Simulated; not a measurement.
PdSe2O5: what each run costs

Cell: 16 atoms, space group C2/c, a = 6.700 Å, b = 6.700 Å, c = 7.200 Å, α = 106.25°, β = 106.25°, γ = 48.93°.

All runs are DFT with the program on 4 threads of Intel Xeon Processor @ 2.70GHz (x86_64; 62 cores open to the job, memory cap 8.0 GiB, no GPU), a shared host.

Task: Rank the runs by wall time, shortest first.
A. core holes on 9 sites, PBE, 420 eV, 4×2×3 k-points, fixed occupations, 32 atoms
B. dielectric tensor by linear response, PBE, 420 eV, 4×4×3 k-points, fixed occupations
C. relaxation of the ions, PBE, 420 eV, 4×4×3 k-points, smearing 0.02 eV

Result: C (25 s, 1 GiB), B (4.1 min, 2.5 GiB), A (18 min, 3.1 GiB).
